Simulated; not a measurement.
Which way does CaO + MgSe ⇌ CaSe + MgO run?

Plane-wave DFT with scalar-relativistic PAW potentials, cutoff 500 eV, Γ-centred meshes chosen by cell and gap, Gaussian smearing with energies taken to zero width. Every cell was relaxed (cell and atoms) in a run of its own, within the symmetry of its start. Functional: r2SCAN.

Total energies hold large constants for each element; a whole number of eV per atom of each element is taken off below, which cancels in a balanced reaction.

```tsv
compound	lowest structure computed	structures tried	V (Å³/atom)	gap on mesh (eV)	E (eV per formula unit, common shift removed)
CaO	Fm-3m	1	13.78	4.20	-6.0943
MgSe	P6_3mc	2	26.30	3.34	-3.4785
CaSe	Fm-3m	2	26.13	2.52	-4.4491
MgO	Fm-3m	4	9.29	5.68	-6.3350
```

Work out the reaction energy at 0 K.

ΔE = E(CaSe) + E(MgO) − E(CaO) − E(MgSe) = -1.211 eV, or -117 kJ per mole of reaction (-303 meV/atom). The right side is lower: Ca takes Se and Mg takes O. Pauling's electronegativities (Ca 1.0, Mg 1.31; O 3.44, Se 2.55) would pair Ca with O, the most ionic bond; the result goes the other way, so matching of sizes, lattice energies or covalent bonding outweigh it. The smaller cation ends with the smaller anion, the pairing that gives the greater sum of ionic lattice energies, which go as 1/(r₊ + r₋). All four are computed as solids; where they are solids at ordinary conditions entropy changes little. A lower structure that wasn't tried would shift the value, and mixed crystals may lie lower than either side. This functional puts MgSe lowest in P6_3mc, which isn't its usual phase at room temperature.

Time and hardware: 4 timed runs behind this (r2SCAN cell relaxation; inputs of 2 to 4 atoms) took 3 to 15 s of wall time each, on 1 to 8 threads of various Intel Xeon processors (where recorded). Launch command of the longest: `dft run input.yaml --threads 1 --pin off --max-ram 2560MiB --backend cpu --events-out ev --progress --plain --runs-dir out`. Some hosts were shared, so the times are rough. The program was a development build.
